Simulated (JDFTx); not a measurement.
Crystal: ZnPt.

```
Pt Zn
1.0
     2.86400    0.00000    0.00000
     0.00000    2.86400    0.00000
     0.00000    0.00000    3.51000
Pt Zn
1 1
Direct
  0.00000 0.00000 0.00000
  0.50000 0.50000 0.50000
```

| Quantity | Value |
| --- | --- |
| Program | JDFTx 1.7.0 (patched build) |
| Task | single point |
| Functional | PBE |
| Potentials or basis | PseudoDojo-SR-PBE-0.5-standard |
| Cutoff | 1143 eV |
| Density cutoff | 9143 eV |
| k mesh | 9 × 9 × 8 |
| Occupations | fermi-dirac, width 0.05 eV |
| Spin | no spin polarisation |

On this cell: largest force under 0.003 eV/Å; band gap on the k mesh none (metal or under the smearing width).

The same run follows on a disturbed copy (atoms moved at random, drawn with an rms of 0.05 Å):

```
CELL_PARAMETERS angstrom
2.86400 0.00000 0.00000
0.00000 2.86400 0.00000
0.00000 0.00000 3.51000
ATOMIC_POSITIONS crystal
Pt 0.98336 0.00750 0.99367
Zn 0.48172 0.48618 0.49809
```

Problem. What changes?

Solution. The energy (extrapolated to zero smearing) moves by +4.3 meV/atom; largest force 0.279 eV/Å; band gap on the k mesh none (metal or under the smearing width).

Forces in eV/Å, atoms in the order of the input:
```
Pt  -0.020 -0.255  0.110
Zn   0.020  0.254 -0.110
```

Of two timed runs behind this (PBE single point; inputs of 2 atoms), the shorter took 1.8 min of wall time and the longer 8 min, on one thread of Arm Neoverse V2. Launch command: `jdftx -c 1 -i ZnPt.in -o ZnPt.out`. The hosts were shared, so the times are rough.
